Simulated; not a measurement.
Level of theory: DFT PBE, scalar-relativistic, plane waves, PAW. All cells share a 420 eV cutoff and Γ-centred k meshes spaced at most 0.3 Å⁻¹ (0.19 for metals, 2π included).

All energies are static (0 K, no zero-point motion). The comparison covers the computed candidates alone. No dispersion correction is applied, so the spacing between layers, chains or molecules is poorly fixed, and with it the volume and density (GeSe Pnma). No run is spin-polarised.

3 distinct structures were compared, and only named types are asked about.

**Question.** Which is lower for GeSe, the GeS or the rock salt structure, and by how much?

**Answer.** The GeS structure, by 13 meV/atom. It takes 24.6 Å³/atom against 22.7.

Timing: 6 of the runs behind this (PBE cell relaxation) took 14 s to 6.9 min of wall time each (median 1.7 min), on 1 to 2 threads of various AMD EPYC and Intel Xeon processors (where recorded). Some shared hosts; development build.
